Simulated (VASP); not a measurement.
BaSn2:

```
Ba Sn
1.0
     4.65200    0.00000    0.00000
    -2.32600    4.02875    0.00000
     0.00000    0.00000    5.54600
Ba Sn
1 2
Direct
  0.00000 0.00000 0.50000
  0.66667 0.33333 0.89694
  0.33333 0.66667 0.10306
```

```yaml
Program: VASP 6.6.1
Task: relaxation of cell and atoms
Functional: PBE
Dispersion: D3(BJ)
Potentials_or_basis: VASP PAW PBE potentials, release 64 (Ba_sv, Sn_d)
Cutoff: 600 eV
k_mesh: 9 × 9 × 7
Occupations: methfessel-paxton, width 0.1 eV
Spin: no spin polarisation
```

At the start: pressure 0.7 GPa; volume 34.65 Å³/atom.

**Question.** Where does the relaxation end?

**Answer.** Over 7 steps the energy falls by 3.1 meV/atom and the volume is 35.16 Å³/atom (+1.5 %); space group P-3m1 (No. 164, to 0.05 Å).

Step by step:
| step | energy change (eV) | largest force (eV/Å) | pressure (GPa) | volume (Å³) |
| --- | --- | --- | --- | --- |
| 1 | 0.0000 | 0.1015 | 0.74 | 103.94 |
| 2 | -0.0072 | 0.0459 | -0.17 | 106.37 |
| 3 | -0.0072 | 0.0494 | -0.13 | 106.24 |
| 4 | -0.0083 | 0.0302 | -0.08 | 106.02 |
| 5 | -0.0092 | 0.0043 | -0.03 | 105.69 |
| 6 | -0.0086 | 0.0470 | 0.11 | 105.01 |
| 7 | -0.0093 | 0.0096 | 0.00 | 105.48 |

Final structure:
```yaml
crystal:
  lattice:
    - [4.71278, 0.00000, 0.00000]
    - [-2.35639, 4.08138, 0.00000]
    - [0.00000, 0.00000, 5.48398]
  atoms:
    - { symbol: Ba, position: [0.00000, 0.00000, 0.50000] }
    - { symbol: Sn, position: [0.66667, 0.33333, 0.89443] }
    - { symbol: Sn, position: [0.33333, 0.66667, 0.10557] }
```

Timing: the PBE+D3(BJ) cell relaxation behind this (3 atoms in its input) took 8.6 min (wall time) on one MPI rank of AMD EPYC 9R45 (Zen 5). Command: `mpirun -np 1 vasp_std > vasp.out`. The host was shared with other jobs.
